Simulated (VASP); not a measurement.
Set up this calculation in VASP 6.6.1, as the native input.

| Property | Result |
| --- | --- |
| Task | single point |
| Functional | PBEsol |
| Potentials or basis | VASP PAW PBE potentials, release 64 (Si, C) |
| Cutoff | 450 eV |
| k mesh | 2 × 3 × 3 |
| Occupations | gaussian, width 0.03 eV |
| Spin | collinear spin, ferromagnetic start |
| Starting moments | [0.0, 0.0, 0.0, 0.0, 0.0, 0.0, 0.0, 0.0, 0.0, 0.0, 0.0, 0.75, 0.75, 0.75, 0.0, 0.0, 0.0, 0.0, 0.0, 0.75, 0.0, 0.0, 0.0] μB |
| Dq | -1 |
| Further INCAR settings | LREAL = Auto; ALGO = Normal; EDIFF = 1e-05; NELECT = 93.0 |

The structure of Si11C12 (a cell with a defect) lies in POSCAR:

```
Si11C12
1.0
    0.0000000000      6.5370000000      6.5370000000
    4.3580000000      0.0000000000      4.3580000000
    4.3580000000      4.3580000000      0.0000000000
Si C
11 12
Direct
    0.0000000000      0.0000000000      0.5000000000
    0.0000000000      0.5000000000      0.0000000000
    0.0000000000      0.5000000000      0.5000000000
    0.3333330000      0.0000000000      0.0000000000
    0.3333330000      0.0000000000      0.5000000000
    0.3333330000      0.5000000000      0.0000000000
    0.3333330000      0.5000000000      0.5000000000
    0.6666670000      0.0000000000      0.0000000000
    0.6666670000      0.0000000000      0.5000000000
    0.6666670000      0.5000000000      0.0000000000
    0.6666670000      0.5000000000      0.5000000000
    0.0833333333      0.1250000000      0.1250000000
    0.0833333333      0.1250000000      0.6250000000
    0.0833333333      0.6250000000      0.1250000000
    0.0833333333      0.6250000000      0.6250000000
    0.4166663333      0.1250000000      0.1250000000
    0.4166663333      0.1250000000      0.6250000000
    0.4166663333      0.6250000000      0.1250000000
    0.4166663333      0.6250000000      0.6250000000
    0.7500003333      0.1250000000      0.1250000000
    0.7500003333      0.1250000000      0.6250000000
    0.7500003333      0.6250000000      0.1250000000
    0.7500003333      0.6250000000      0.6250000000
```

One way to write it, as run:

INCAR

```
  PREC = Accurate
  ENCUT = 450
  EDIFF = 1E-5
  ISMEAR = 0
  SIGMA = 0.03
  LREAL = Auto
  LASPH = T
  NELM = 120
  ALGO = Normal
  ISIF = 2
  LWAVE = F
  LCHARG = F
  ISPIN = 2
  MAGMOM = 0 0 0 0 0 0 0 0 0 0 0 0.75 0.75 0.75 0 0 0 0 0 0.75 0 0 0
  LORBIT = 11
  GGA = PS
  NELECT = 93.0
  KPAR = 4
```

KPOINTS

```
Automatic mesh
0
Gamma
  2 3 3
```

Potentials or basis: VASP PAW PBE potentials, release 64 (Si, C).

Run with:

```console
$ cat potpaw_PBE.64/Si/POTCAR potpaw_PBE.64/C/POTCAR > POTCAR
$ mpirun -np 4 vasp_std > vasp.out
```

It gave:

```json
{
  "Largest force": "1.786 eV/Å",
  "Band gap on the k mesh": "none (metal or under the smearing width)",
  "Net moment": "1.04 μB per cell",
  "Site moments": "Si -0.00, +0.01, +0.00, -0.01; C +0.04, +0.08, +0.00, +0.03, +0.02, +0.26 μB",
  "Valence electrons inside the program's atomic spheres": "Si 1.69, 1.70; C 2.40, 2.54, 2.55, 2.41"
}
```

Caveat: the k mesh is coarse (spacing up to 0.42 Å⁻¹), so the values aren't converged; the cell is charged against a uniform background, so pressure and absolute levels hang on convention; the PAW data sets were made with another functional, which shifts forces and pressure a little.

Wall time 87 s on 4 MPI ranks on Intel(R) Xeon(R) 6975P-C (Granite Rapids) (shared host), peak memory 0.55 GiB a rank.
